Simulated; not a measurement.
## LaIrSi

Level of theory: DFT, r²SCAN, scalar-relativistic, no spin polarisation; plane waves to 500 eV with PAW datasets, Γ-centred 4×4×4 mesh, 0.05 eV Gaussian smearing. The datasets are the program's generated set soft_2.

```yaml
crystal:
  lattice:
    - [6.41388, 0.00000, 0.00000]
    - [0.00000, 6.41388, 0.00000]
    - [0.00000, 0.00000, 6.41388]
  atoms:
    - { symbol: La, position: [0.13916, 0.13916, 0.13916] }
    - { symbol: La, position: [0.36084, 0.86084, 0.63916] }
    - { symbol: La, position: [0.63916, 0.36084, 0.86084] }
    - { symbol: La, position: [0.86084, 0.63916, 0.36084] }
    - { symbol: Si, position: [0.84331, 0.84331, 0.84331] }
    - { symbol: Si, position: [0.65669, 0.15669, 0.34331] }
    - { symbol: Si, position: [0.34331, 0.65669, 0.15669] }
    - { symbol: Si, position: [0.15669, 0.34331, 0.65669] }
    - { symbol: Ir, position: [0.42415, 0.42415, 0.42415] }
    - { symbol: Ir, position: [0.07585, 0.57585, 0.92415] }
    - { symbol: Ir, position: [0.92415, 0.07585, 0.57585] }
    - { symbol: Ir, position: [0.57585, 0.92415, 0.07585] }
```

The chain of runs began from a cell as deposited in COD, expanded in volume.

The cell has space group P2_13 (read at 0.01 Å). In it the stress is 0.01, 0.01, 0.01, 0.00, 0.00, 0.00 GPa and the largest force component 0.007 eV/Å. Each change below starts from this cell, without further relaxation. Stress is in GPa, positive in compression, in the order xx, yy, zz, yz, xz, xy; energies are counted from the cell above and are free energies with the smearing's entropy, which match forces and stress in a metal.

**Question.** What happens when atom 9 (Ir) is moved by 0.08 Å along z?

**Answer.** The energy changes by 35.0 meV per cell, and the force on it along the shift is -0.877 eV/Å (−F/u = 10.96 eV/Å²). Stress: 0.34, -0.26, -0.05, 0.11, -0.37, 0.30.
```tsv
atom	Fx (eV/Å)	Fy	Fz
La1	-0.011	-0.007	0.011
La2	0.018	0.045	0.007
La3	0.028	0.042	0.035
La4	0.014	0.007	0.013
Si5	0.011	0.005	-0.016
Si6	-0.085	0.098	0.066
Si7	0.078	-0.222	0.339
Si8	-0.365	-0.116	0.320
Ir9	0.293	0.204	-0.877
Ir10	0.009	-0.034	0.088
Ir11	0.030	-0.013	-0.035
Ir12	-0.019	-0.010	0.048
```

**Question.** What stress follows from an engineering strain of 3 % in xy, atoms carried along?

**Answer.** 0.06, 0.11, 0.08, 0.00, 0.00, -1.66 GPa; the energy changes by 41.2 meV per cell.
| atom | Fx (eV/Å) | Fy | Fz |
| --- | --- | --- | --- |
| La1 | 0.013 | -0.069 | -0.035 |
| La2 | -0.013 | 0.069 | -0.035 |
| La3 | -0.022 | -0.057 | -0.021 |
| La4 | 0.022 | 0.057 | -0.021 |
| Si5 | -0.091 | 0.241 | -0.167 |
| Si6 | 0.091 | -0.241 | -0.167 |
| Si7 | 0.053 | 0.213 | -0.141 |
| Si8 | -0.053 | -0.213 | -0.141 |
| Ir9 | -0.226 | 0.122 | 0.196 |
| Ir10 | 0.226 | -0.122 | 0.196 |
| Ir11 | 0.223 | 0.077 | 0.168 |
| Ir12 | -0.223 | -0.077 | 0.168 |
The change of the stress over the strain gives a clamped-atom stiffness of about 55 GPa for this component.
In a harmonic crystal the energy would rise by V(½Cε² − σ₀ε), with σ₀ the stress of the unstrained cell, = 41.0 meV, which matches.

**Question.** All atoms and the cell are disturbed at random:
```xyz
12
Lattice="6.4338 -0.0348 -0.0092 -0.0348 6.4738 0.0650 -0.0092 0.0650 6.4805" Properties=species:S:1:pos:R:3 pbc="T T T"
La    0.8708    0.8943    0.9218
La    2.2489    5.5810    4.1797
La    4.0830    2.3844    5.6444
La    5.4913    4.1213    2.3413
Si    5.3912    5.4721    5.4979
Si    4.2760    1.0033    2.2508
Si    2.2399    4.2605    1.0370
Si    0.9704    2.2816    4.3390
Ir    2.6972    2.7702    2.7967
Ir    0.4243    3.7796    6.0264
Ir    5.9219    0.5304    3.6552
Ir    3.7242    5.9450    0.5271
```
Give the energy change, the stress and the forces.

**Answer.** 268.6 meV per cell; stress -1.62, -2.90, -2.41, -0.86, 0.75, -0.11 GPa.
```
atom  Fx (eV/Å)      Fy      Fz
 La1      0.165   0.019  -0.019
 La2      0.128   0.051   0.138
 La3     -0.061  -0.067  -0.177
 La4     -0.015  -0.072   0.152
 Si5      0.129   0.354  -0.428
 Si6     -1.659   0.433  -1.123
 Si7     -0.678  -0.435   0.045
 Si8      0.094  -0.177  -0.484
 Ir9      0.245  -0.414  -0.134
Ir10      0.499   0.128   0.357
Ir11      1.116  -0.464   1.394
Ir12      0.037   0.644   0.278
```

These numbers lack spin–orbit coupling.

Timing: 4 timed runs behind this (r2SCAN single point; inputs of 12 atoms) needed 36 to 83 s of wall time each, on 4 threads of Intel Xeon Platinum 8259CL (Skylake/Cascade Lake). Launch command: `dft run input.yaml --threads 4 --pin off --max-ram 8192MiB --backend cpu --events-out ev --progress --plain --runs-dir out`. The hosts were shared, so the times are rough. The program was a development build.
